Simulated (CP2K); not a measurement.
The system is MgO2.

```
CELL_PARAMETERS angstrom
4.82861 0.00000 0.00000
0.00000 4.82861 0.00000
0.00000 0.00000 4.82861
ATOMIC_POSITIONS crystal
Mg 0.00000 0.00000 0.00000
Mg 0.50000 0.00000 0.50000
Mg 0.50000 0.50000 0.00000
Mg 0.00000 0.50000 0.50000
O 0.58942 0.91058 0.08942
O 0.91058 0.08942 0.58942
O 0.08942 0.58942 0.91058
O 0.41058 0.41058 0.41058
O 0.58942 0.58942 0.58942
O 0.91058 0.41058 0.08942
O 0.08942 0.91058 0.41058
O 0.41058 0.08942 0.91058
```

The cell is a database's computed one.

Base run:

```yaml
Program: CP2K 2026.2
Functional: revPBE
Potentials_or_basis: POTENTIAL_UZH Mg GTH-PBE-q10, O GTH-PBE-q6; DZVP-MOLOPT-PBE-GTH basis
Density_cutoff: 19048 eV
k_mesh: 4 × 4 × 4
Occupations: fermi-dirac, width 0.05 eV
Spin: no spin polarisation
```

Its results: band gap on the k mesh 3.97 eV, indirect (least direct gap 4.16 eV); pressure 12.7 GPa; largest force 0.209 eV/Å.

The run is repeated on the same cell with these changes: functional from revPBE to vdW-DF2. What comes out?

Band gap on the k mesh 4.17 eV, indirect (least direct gap 4.36 eV); pressure 13.8 GPa; largest force 1.254 eV/Å.

Caveats: the potentials were made for another functional, which shifts forces and pressure; the basis of atomic orbitals isn't converged, which shifts pressures, moduli and gaps.

A k mesh can miss the band edges.

Wall times with 12 atoms in the input: revPBE single point, 53 s; vdW-DF2 single point, 77 s. They ran on one thread of Arm Neoverse V2. Launch command: `OMP_NUM_THREADS=1 cp2k.psmp -i mgo2_scf.inp -o mgo2_scf.out`. This isn't a like-for-like benchmark. The hosts were shared with other jobs.
